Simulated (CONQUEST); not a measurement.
Runs of CONQUEST 1.3 on GeSe. It takes space group Pnma (No. 62, orthorhombic). The conventional cell has a = 10.790 Å, b = 3.820 Å, c = 4.380 Å, α = 90.00°, β = 90.00°, γ = 90.00°. Around Se (site symmetry m) lie 3 Ge at 2.54 to 2.58 Å. Ge (site symmetry m) has 3 Se at 2.54 to 2.58 Å as nearest neighbours. 

```csv
task,level,potentials or basis,cell,k mesh,gap on the mesh (eV),pressure (GPa),largest force (eV/Å)
single point,PBE,"PseudoDojo NC PBE, SZP, grid cutoff 120 Ha",as given,5 × 5 × 2,0.67,7.3,0.97
single point,PBE,"PseudoDojo NC PBE, SZ, grid cutoff 120 Ha","atoms moved at random, drawn with an rms of 0.05 Å",7 × 6 × 3,0.80,14.7,2.30
single point,PBE,"PseudoDojo NC PBE, DZ, grid cutoff 120 Ha","atoms moved at random, drawn with an rms of 0.05 Å",7 × 6 × 3,0.75,8.8,1.60
single point,PBE,"PseudoDojo NC PBE, SZ, grid cutoff 120 Ha",as given,7 × 6 × 3,0.77,14.2,(b)
single point,PBE,"PseudoDojo NC PBE, DZP, grid cutoff 150 Ha","atoms moved at random, drawn with an rms of 0.05 Å",7 × 6 × 3,0.69,5.1,0.81
single point,PBE,"PseudoDojo NC PBE, DZP, grid cutoff 100 Ha","atoms moved at random, drawn with an rms of 0.05 Å",7 × 6 × 3,0.69,5.2,0.79
single point,PBE,"PseudoDojo NC PBE, SZP, grid cutoff 120 Ha",as given,7 × 6 × 3,0.61,7.2,1.00
single point,PBE,"PseudoDojo NC PBE, DZP, grid cutoff 300 Ha","atoms moved at random, drawn with an rms of 0.05 Å",7 × 6 × 3,0.69,5.2,0.81
single point,PBE,"PseudoDojo NC PBE, SZP, grid cutoff 120 Ha",as given,9 × 8 × 3,0.67,7.2,1.00
single point,PBE,"PseudoDojo NC PBE, SZP, grid cutoff 120 Ha",as given,6 × 5 × 2,0.67,7.3,(a)
```

Alike in all rows: no spin polarisation; smearing fermi-dirac 0.05 eV.

Problem. Estimate the missing entries.

Solution. (a) 0.98; (b) 1.92.

Caveats: an odd mesh through Γ misses points on the zone boundary, where band edges often lie; the basis of atomic orbitals isn't converged, which shifts pressures, moduli and gaps; the atomic basis is small (some runs); forces of over 1 eV/Å show positions far from the minimum, so gaps and moduli don't describe the material at rest (some runs).

A k mesh can miss the band edges, and the runs leave out spin-orbit coupling on Ge, Se.

Cost: 10 timed runs behind this (PBE single point) took 24 s to 4.7 min of wall time each (median 77 s), on one thread of various AMD EPYC and Intel Xeon processors. Launch command of the longest: `OMP_NUM_THREADS=1 Conquest`. The hosts were shared, so the times are rough.
